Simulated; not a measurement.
# Hg$_{4}$Pt: do energies and stresses tell the same story?

Level of theory: DFT PBE, scalar-relativistic, plane waves, PAW.

Settings: cutoff 420 eV, Γ-centred mesh 8×8×8 on the computed 5-atom cell, Gaussian smearing of 0.10 eV; no spin polarisation.

Relaxed cell: Im-3m, a = 6.367 Å, b = 6.367 Å, c = 6.367 Å, α = 90.00°, β = 90.00°, γ = 90.00°, 5 atoms in the primitive cell. Whether it is the stable form of this composition wasn't checked.

Energies at zero smearing and pressures from the stress tensor, at volumes with shape and atoms relaxed:
```json
{"V (Å³/atom)": "22.710", "E − E(first) (meV/atom)": "0.00", "P (GPa)": "11.73"}
{"V (Å³/atom)": "23.485", "E − E(first) (meV/atom)": "-46.94", "P (GPa)": "7.83"}
{"V (Å³/atom)": "24.259", "E − E(first) (meV/atom)": "-76.85", "P (GPa)": "4.66"}
{"V (Å³/atom)": "25.033", "E − E(first) (meV/atom)": "-92.90", "P (GPa)": "2.08"}
{"V (Å³/atom)": "25.807", "E − E(first) (meV/atom)": "-97.68", "P (GPa)": "-0.02"}
{"V (Å³/atom)": "26.582", "E − E(first) (meV/atom)": "-93.36", "P (GPa)": "-1.70"}
{"V (Å³/atom)": "27.356", "E − E(first) (meV/atom)": "-81.77", "P (GPa)": "-3.00"}
{"V (Å³/atom)": "28.388", "E − E(first) (meV/atom)": "-58.31", "P (GPa)": "-4.21"}
```

Q: Check P = −dE/dV between neighbouring volumes, and get the bulk modulus from the pressures alone.

A: With 1 eV/Å³ = 160.2 GPa:
| middle V (Å³/atom) | −ΔE/ΔV (GPa) | mean P (GPa) |
| --- | --- | --- |
| 23.098 | 9.713 | 9.782 |
| 23.872 | 6.189 | 6.245 |
| 24.646 | 3.322 | 3.367 |
| 25.420 | 0.990 | 1.029 |
| 26.194 | -0.894 | -0.861 |
| 26.969 | -2.400 | -2.354 |
| 27.872 | -3.641 | -3.605 |

The two differ by 0.07 GPa at most. The mean of two end pressures misses the average over a step by about ΔV² P″/12, up to 0.07 GPa here; with that taken off 0.02 GPa remains. Around V = 25.807 Å³/atom, the two neighbours give B = −V ΔP/ΔV = 25.807 × 3.78 / 1.548 = 63.0 GPa, against B0 = 61.7 GPa from the Birch–Murnaghan fit of the energies.

Spin–orbit coupling is left out, which can shift energies with elements as heavy as these.

Cost: 9 runs of about 3.3 core-minutes in all, on Arm Neoverse V1 (shared hosts).